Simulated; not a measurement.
Crystal: CrAgS2.

```
Ag Cr S
1.0
     1.74870    1.00961    6.82700
    -1.74870    1.00961    6.82700
     0.00000   -2.01922    6.82700
Ag Cr S
1 1 2
Direct
  0.84400 0.84400 0.84400
  0.00000 0.00000 0.00000
  0.26590 0.26590 0.26590
  0.72870 0.72870 0.72870
```

```yaml
Program: an electronic-structure code
Task: relaxation of cell and atoms
Functional: BLYP
Potentials_or_basis: built-in PAW
Cutoff: "420 eV (not typed: the program's choice for these potentials)"
k_mesh: 9 × 9 × 9
Occupations: fermi-dirac, width 0.05 eV
Spin: collinear spin, ferromagnetic start
Starting_moments: "[0.0, 3.0, 0.0, 0.0] μB"
```

At the start: volume 18.08 Å³/atom.

Question: Where does the relaxation end?

Answer: It ends after 8 steps and the volume is 19.77 Å³/atom (+9.3 %); space group R3m (No. 160, to 0.05 Å); moment 3.00 μB per cell.

The path:
```
step  energy change (eV)  largest force (eV/Å)  volume (Å³)
   1              0.0000                0.4841        72.32
   2             -0.1318                0.2344        78.50
   3             -0.1446                0.1253        78.95
   4             -0.1459                0.0576        78.97
   5             -0.1461                0.0035        78.98
   6             -0.1488                0.0035        78.98
   7             -0.1488                0.0006        79.06
   8             -0.1488                0.0006        79.06
```

Final structure:
```
CELL_PARAMETERS angstrom
1.81468 1.04770 6.93054
-1.81468 1.04770 6.93054
0.00000 -2.09541 6.93054
ATOMIC_POSITIONS crystal
Ag 0.84508 0.84508 0.84508
Cr 0.99959 0.99959 0.99959
S 0.26792 0.26792 0.26792
S 0.72602 0.72602 0.72602
```

Caveat: the plane-wave basis is chosen anew once the cell has moved, so the energies of steps on either side of that aren't comparable; a cell with one magnetic atom can't hold antiferromagnetic order, which such compounds often take; the PAW data sets come from PBE, with cores solved anew for the run's functional, which leaves a small shift of forces and pressure.

The BLYP cell relaxation behind this (4 atoms in its input) needed 2.2 min of wall time on 2 threads of Arm Neoverse V2, with a peak memory of 0.57 GiB. The command was `dft run input.yaml --threads 2 --pin off --max-ram 5120MiB --backend cpu --events-out ev --progress --plain --runs-dir out`. The host was shared, and the program was a development build.
